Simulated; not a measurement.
## HfTc: eigenvalues along the path

```
Hf Tc
1.0
     3.27000    0.01635    0.01635
     0.01635    3.27000    0.01635
     0.01635    0.01635    3.27000
Hf Tc
1 1
Direct
  0.00000 0.00000 0.00000
  0.50000 0.50000 0.50000
```

Atom numbers follow the list: Hf1, Tc2.

The geometry is COD entry 1523439, unchecked; take it as a test cell. The listed cell was then made from it by scaling, straining or moving an atom.

Spin polarisation is left out, and whether a magnetic state lies lower isn't shown here.

No spin–orbit coupling, which matters for the heavy atoms here.

All numbers below come from an electronic-structure code, DFT, PBEsol, all-electron LAPW, scalar-relativistic.

Numerical set-up: a Γ-centred 13×13×13 k mesh, Fermi–Dirac smearing of 0.05 eV, basis error target 0.5 meV/atom, no spin polarisation.

Path points, in fractions of the reciprocal vectors: Γ (0.000, 0.000, 0.000), T (0.500, 0.500, 0.500), H2 (0.510, 0.490, 0.500), H0 (0.500, -0.490, 0.490), L (0.500, 0.000, 0.000), S0 (0.495, -0.495, 0.000), S2 (0.505, 0.000, 0.495), F (0.500, 0.000, 0.500). Levels in eV from the Fermi level; bands 25 to 42, counted from the lowest band of the run. The gap is zero.

```
# k(1/Å) point b25 b26 b27 b28 b29 b30 b31 b32 b33 b34 b35 b36 b37 b38 b39 b40 b41 b42
0.000 Γ -10.88 -10.88 -10.88 -10.88 -10.87 -10.87 -10.86 -6.92 -3.84 -3.84 -0.26 -0.26 -0.10 3.34 3.34 6.50 6.72 6.72
0.330 - -10.89 -10.89 -10.88 -10.88 -10.88 -10.88 -10.86 -6.30 -3.44 -3.44 -0.50 -0.50 0.23 3.19 3.19 3.95 5.78 5.78
0.659 - -10.89 -10.88 -10.88 -10.88 -10.88 -10.88 -10.87 -4.74 -2.45 -2.45 -1.12 -1.12 -0.67 3.27 3.27 3.52 4.53 4.53
0.989 - -10.89 -10.89 -10.89 -10.87 -10.87 -10.87 -10.87 -2.93 -2.06 -1.67 -1.67 -1.40 -1.40 2.98 2.98 4.60 4.60 5.96
1.318 - -10.89 -10.89 -10.89 -10.88 -10.86 -10.86 -10.86 -2.39 -1.80 -1.80 -1.17 -0.85 -0.85 2.16 2.16 6.04 6.04 8.27
1.648 T -10.89 -10.89 -10.89 -10.88 -10.86 -10.86 -10.86 -1.80 -1.72 -1.72 -0.89 -0.77 -0.77 1.82 1.82 6.97 6.97 8.05
1.653 - -10.89 -10.89 -10.89 -10.88 -10.86 -10.86 -10.86 -1.80 -1.72 -1.72 -0.89 -0.77 -0.77 1.82 1.82 6.97 6.97 8.05
1.658 - -10.89 -10.89 -10.89 -10.88 -10.86 -10.86 -10.86 -1.80 -1.72 -1.72 -0.89 -0.77 -0.77 1.82 1.82 6.97 6.97 8.05
1.664 - -10.89 -10.89 -10.89 -10.88 -10.86 -10.86 -10.86 -1.80 -1.72 -1.72 -0.89 -0.77 -0.77 1.82 1.82 6.97 6.97 8.05
1.669 - -10.89 -10.89 -10.89 -10.88 -10.86 -10.86 -10.86 -1.80 -1.73 -1.72 -0.89 -0.77 -0.77 1.82 1.82 6.96 6.97 8.06
1.674 H2 -10.89 -10.89 -10.89 -10.88 -10.86 -10.86 -10.86 -1.80 -1.73 -1.72 -0.89 -0.77 -0.77 1.82 1.82 6.96 6.97 8.06
2.051 - -10.89 -10.89 -10.88 -10.88 -10.87 -10.87 -10.86 -2.70 -2.30 -1.94 -1.93 0.11 0.22 1.79 2.22 5.34 6.89 9.26
2.428 - -10.90 -10.90 -10.87 -10.87 -10.87 -10.86 -10.85 -3.98 -3.73 -1.94 -1.91 1.60 1.76 1.78 2.23 4.18 6.78 7.21
2.805 - -10.90 -10.90 -10.87 -10.87 -10.87 -10.86 -10.85 -3.98 -3.73 -1.94 -1.91 1.60 1.76 1.78 2.23 4.18 6.78 7.21
3.181 - -10.89 -10.89 -10.88 -10.88 -10.87 -10.87 -10.86 -2.70 -2.30 -1.94 -1.93 0.11 0.22 1.79 2.22 5.34 6.89 9.26
3.558 H0 -10.89 -10.89 -10.89 -10.88 -10.86 -10.86 -10.86 -1.80 -1.73 -1.72 -0.89 -0.77 -0.77 1.82 1.82 6.96 6.97 8.06
3.826 - -10.89 -10.89 -10.89 -10.88 -10.86 -10.86 -10.86 -2.28 -2.01 -1.79 -1.16 -0.92 -0.40 1.92 2.19 5.98 6.57 8.94
4.094 - -10.90 -10.88 -10.88 -10.88 -10.87 -10.86 -10.86 -2.86 -2.41 -1.77 -1.59 -1.08 -0.20 2.11 2.65 4.34 6.10 8.07
4.361 - -10.90 -10.89 -10.88 -10.88 -10.87 -10.86 -10.86 -3.18 -2.69 -1.86 -1.57 -0.92 -0.30 2.30 2.63 2.73 5.85 6.02
4.629 - -10.91 -10.90 -10.88 -10.88 -10.87 -10.86 -10.86 -3.28 -2.85 -1.94 -1.08 -0.35 -0.16 1.08 2.43 2.48 3.90 5.28
4.897 L -10.91 -10.91 -10.89 -10.88 -10.88 -10.86 -10.86 -3.30 -2.92 -1.94 -0.32 -0.31 -0.06 0.71 2.31 2.32 2.71 4.85
5.089 - -10.91 -10.91 -10.89 -10.88 -10.87 -10.86 -10.86 -4.09 -2.61 -2.30 -0.33 -0.33 0.43 0.59 2.58 2.59 2.98 5.04
5.281 - -10.90 -10.90 -10.88 -10.88 -10.87 -10.86 -10.86 -5.16 -2.91 -2.77 -0.35 -0.31 0.33 1.37 3.30 3.34 3.50 5.51
5.473 - -10.89 -10.89 -10.88 -10.88 -10.87 -10.87 -10.87 -6.08 -3.41 -3.25 -0.33 -0.26 0.07 2.33 3.59 4.39 4.46 6.05
5.665 - -10.89 -10.88 -10.88 -10.88 -10.87 -10.87 -10.86 -6.70 -3.73 -3.67 -0.29 -0.24 -0.08 3.06 3.42 5.68 5.80 6.49
5.858 Γ -10.88 -10.88 -10.88 -10.88 -10.87 -10.87 -10.86 -6.92 -3.84 -3.84 -0.26 -0.26 -0.10 3.34 3.34 6.50 6.72 6.72
6.128 - -10.89 -10.88 -10.88 -10.88 -10.88 -10.87 -10.86 -6.50 -3.60 -3.54 -0.38 -0.22 -0.01 3.01 3.33 5.02 5.09 6.54
6.398 - -10.89 -10.89 -10.88 -10.88 -10.88 -10.87 -10.87 -5.41 -3.09 -2.69 -0.81 -0.51 0.29 2.61 2.90 3.32 3.61 6.54
6.669 - -10.90 -10.90 -10.88 -10.88 -10.87 -10.87 -10.86 -4.31 -3.03 -1.39 -1.33 -0.51 -0.49 2.02 2.84 3.33 4.23 6.63
6.939 - -10.90 -10.90 -10.88 -10.87 -10.87 -10.86 -10.86 -4.05 -3.64 -1.73 -1.52 0.18 0.73 2.42 3.01 3.48 5.90 6.75
7.210 S0 -10.90 -10.90 -10.87 -10.87 -10.87 -10.86 -10.85 -4.18 -3.93 -1.92 -1.89 1.71 1.99 2.10 2.23 4.04 6.76 6.80
7.477 - -10.90 -10.90 -10.88 -10.87 -10.87 -10.86 -10.86 -3.88 -3.61 -1.82 -1.80 0.48 1.21 2.08 2.83 3.87 6.45 6.90
7.745 - -10.90 -10.89 -10.88 -10.88 -10.87 -10.87 -10.86 -3.21 -2.82 -1.72 -1.68 -0.83 -0.01 2.17 2.81 3.57 6.04 7.08
8.013 - -10.90 -10.89 -10.88 -10.88 -10.87 -10.87 -10.86 -3.21 -2.82 -1.72 -1.68 -0.83 -0.01 2.17 2.81 3.57 6.04 7.08
8.280 - -10.90 -10.90 -10.88 -10.87 -10.87 -10.86 -10.86 -3.88 -3.61 -1.82 -1.80 0.48 1.21 2.08 2.83 3.87 6.45 6.90
8.548 S2 -10.90 -10.90 -10.87 -10.87 -10.87 -10.86 -10.85 -4.18 -3.93 -1.92 -1.89 1.71 1.99 2.10 2.23 4.04 6.76 6.80
8.551 - -10.90 -10.90 -10.87 -10.87 -10.87 -10.86 -10.85 -4.18 -3.93 -1.93 -1.89 1.71 1.98 2.11 2.22 4.04 6.76 6.80
8.554 - -10.90 -10.90 -10.87 -10.87 -10.87 -10.86 -10.85 -4.18 -3.93 -1.93 -1.89 1.72 1.98 2.12 2.22 4.04 6.76 6.80
8.556 - -10.90 -10.90 -10.87 -10.87 -10.87 -10.86 -10.85 -4.18 -3.93 -1.93 -1.89 1.72 1.97 2.12 2.22 4.04 6.76 6.80
8.559 - -10.90 -10.90 -10.87 -10.87 -10.87 -10.86 -10.85 -4.18 -3.93 -1.93 -1.89 1.73 1.97 2.12 2.21 4.04 6.76 6.80
8.562 F -10.90 -10.90 -10.87 -10.87 -10.87 -10.86 -10.85 -4.18 -3.93 -1.93 -1.89 1.73 1.97 2.12 2.21 4.04 6.76 6.80
```

The run behind this (2 atoms in its input) needed 96 s on one thread of Intel Xeon Platinum 8488C (Sapphire Rapids), with a peak memory of 1.1 GiB. Launch command: `dft run input.yaml --threads 1 --pin off --max-ram 3072MiB --backend cpu --events-out ev --progress --plain --runs-dir out`. The host was shared, so the time is rough. The program was a development build.
